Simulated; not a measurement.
**NbB2 under changes of volume**

One of the cells (9.089 Å³/atom); the others are scaled copies at fixed shape and fractional positions:

```
Nb B
1.0
     3.08600    0.00000    0.00000
    -1.54300    2.67255    0.00000
     0.00000    0.00000    3.30600
Nb B
1 2
Direct
  0.00000 0.00000 0.00000
  0.66667 0.33333 0.50000
  0.33333 0.66667 0.50000
```

```yaml
Program: an electronic-structure code
Functional: revPBE
Potentials_or_basis: built-in PAW
Cutoff: "420 eV (not typed: the program's choice for these potentials)"
k_mesh: 10 × 10 × 8
Occupations: fermi-dirac, width 0.05 eV
Spin: no spin polarisation
```

```tsv
volume (Å³/atom)	energy over the lowest point (meV/atom)	pressure (GPa)
8.543	75.72	31.6
8.725	44.62	23.5
8.907	22.26	16.1
9.089	?	?
9.271	0.66	3.4
9.452	0.00	-2.1
9.634	5.28	-7.1
```

Task: What does the run at 9.089 Å³/atom give?

Result: Energy over the lowest point 7.86 meV/atom; pressure 9.4 GPa.

Worked out: A Birch-Murnaghan fit of order 3 (a polynomial in V^(-2/3)) to the other rows has its minimum at 9.38 Å³/atom with B0 = V·E''(V) = 281 GPa and B' = 3.9 at fixed shape and positions, which overstates the stiffness. It gives 7.86 meV/atom at 9.089 Å³/atom, against the run's 7.86, and -dE/dV = 9.4 GPa, against 9.4.

Energies are extrapolated to zero smearing.

Caveats: the PAW data sets come from PBE, with cores solved anew for the run's functional, which leaves a small shift of forces and pressure.

Cost: 7 timed runs behind this (revPBE single point; inputs of 3 atoms) needed 1 to 1.5 s of wall time each (median 1.1 s), on 2 threads of Arm Neoverse V1. Launch command: `dft run input.yaml --threads 2 --pin off --max-ram 5120MiB --backend cpu --events-out ev --progress --plain --runs-dir out`. The hosts were shared, so the times are rough. The program was a development build.
